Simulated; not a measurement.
This script for a convergence test of the plane-wave cutoff of HgTe, space group I-4m2 with the program's Python interface holds a mistake.

`run_ecut.py`:
```python
"""Cutoff test for HgTe."""

import logging
import sys
import warnings

import dft as az
import matplotlib.pyplot as plt

logging.basicConfig(stream=sys.stdout, format="%(levelname)s:%(name)s:%(message)s")
logger = logging.getLogger("calc")
logger.setLevel(logging.INFO)

warnings.simplefilter("ignore", az.DeckWarning)

cell = (
    az.Lattice.from_parameters(6.091206, 6.091206, 3.11882, alpha=90, beta=90, gamma=90)
    .space_group(119, hermann_mauguin="I-4m2")
    .atom("Hg", (0.0, 0.5, 0.25))
    .atom("Te", (0.0, 0.0, 0.0))
    .primitive()
)

model = (
    cell.calculation()
    .functional("PBEsol")
    .kpoints(6, 6, 6, center="gamma")  # the mesh must be finer for metals
    .occupations(az.OccupationsMethod.FIXED)
)

rows = []
for value in [300, 400, 500, 600, 700]:
    rep = model.basis(value).run(threads=1).report
    rows.append((value, rep["free_energy_ev"] / len(rep["lattice"]["sites"]), rep["n_iterations"], rep["n_pw"]))

logger.info(" cutoff (eV)   F/atom (eV)    iterations   plane waves")
for row in rows:
    logger.info(f"{str(row[0]):>12s}  {row[1]:12.5f}  {row[2]:12d}  {row[3]:12d}")

# differences from the last row
for row in rows[:-1]:
    shift = 1000 * (row[1] - rows[-1][1])
    logger.info(f"{row[0]}: {shift:+.2f} meV/atom" + ("  (within 5 meV)" if abs(shift) < 5 else ""))
plt.figure(figsize=(4.5, 3))
plt.plot([str(row[0]) for row in rows], [1000 * (row[1] - rows[-1][1]) for row in rows], "o-")
plt.xlabel("cutoff (eV)")
plt.ylabel("F - F(last) (meV/atom)")
plt.tight_layout()
plt.savefig("ecut.png", dpi=100)
```

```console
$ python run_ecut.py
RunWarning: iter 1: σ=0 fill of 18 bands saw a band overlap (occupied 12.3720 eV > unoccupied 8.5047 eV) — on an unconverged iterate often a transient of an unconverged empty band; one that stands at [...]
RunWarning: a fill by count may have filled part of one level: at k-index 15 the highest filled band, 9.719558 eV, and the lowest empty band, 9.719558 eV, stand 9.788e-13 eV apart, within the solve's [...]
RunWarning: the bands overlap at the fill by count (18 filled at each k-point of a channel): the highest filled level, 12.347529 eV at k-index 3, stands 3.8680 eV over the lowest empty one, 8.479562 [...]
INFO:calc: cutoff (eV)   F/atom (eV)    iterations   plane waves
INFO:calc:         300  -10284.47403             6           701
INFO:calc:         400  -10284.56351             6          1041
INFO:calc:         500  -10284.56499             6          1501
INFO:calc:         600  -10284.56519             6          1935
INFO:calc:         700  -10284.56527             6          2411
INFO:calc:300: +91.25 meV/atom
INFO:calc:400: +1.76 meV/atom  (within 5 meV)
INFO:calc:500: +0.28 meV/atom  (within 5 meV)
INFO:calc:600: +0.08 meV/atom  (within 5 meV)
```
(Warnings from the package without file and line, shortened, repeats left out.)

No error stopped it. What is wrong with the input all the same?

The fault: fixed occupations, though the bands overlap at this level of theory. The correction:

```diff
--- before
+++ after
@@ -27,3 +27,3 @@
     .kpoints(6, 6, 6, center="gamma")  # the mesh must be finer for metals
-    .occupations(az.OccupationsMethod.FIXED)
+    .occupations("fermi_dirac", width=0.05)
 )
```

After the fix:

```console
$ python run_ecut.py
INFO:calc: cutoff (eV)   F/atom (eV)    iterations   plane waves
INFO:calc:         300  -10284.60108             7           701
INFO:calc:         400  -10284.69086             7          1041
INFO:calc:         500  -10284.69233             7          1501
INFO:calc:         600  -10284.69253             7          1935
INFO:calc:         700  -10284.69262             7          2411
INFO:calc:300: +91.54 meV/atom
INFO:calc:400: +1.76 meV/atom  (within 5 meV)
INFO:calc:500: +0.28 meV/atom  (within 5 meV)
INFO:calc:600: +0.08 meV/atom  (within 5 meV)
```

What to keep in mind:
- The mesh is modest for a metal, so energies can be off by several to tens of meV an atom and pressures by half a GPa or more; differences at equal mesh fare better.
- Spin-orbit coupling, which matters for elements this heavy, is left out.
- This cell is a computed structure, which may not be the phase found in nature.
- Shifts are counted from the last row, which is itself no proven limit.
- The script silences the warnings on its input, which a real study should read.
- By the engine's processor time: 13 s on 1 thread of Intel(R) Xeon(R) Processor @ 2.30GHz (shared host), peak memory 0.62 GiB.
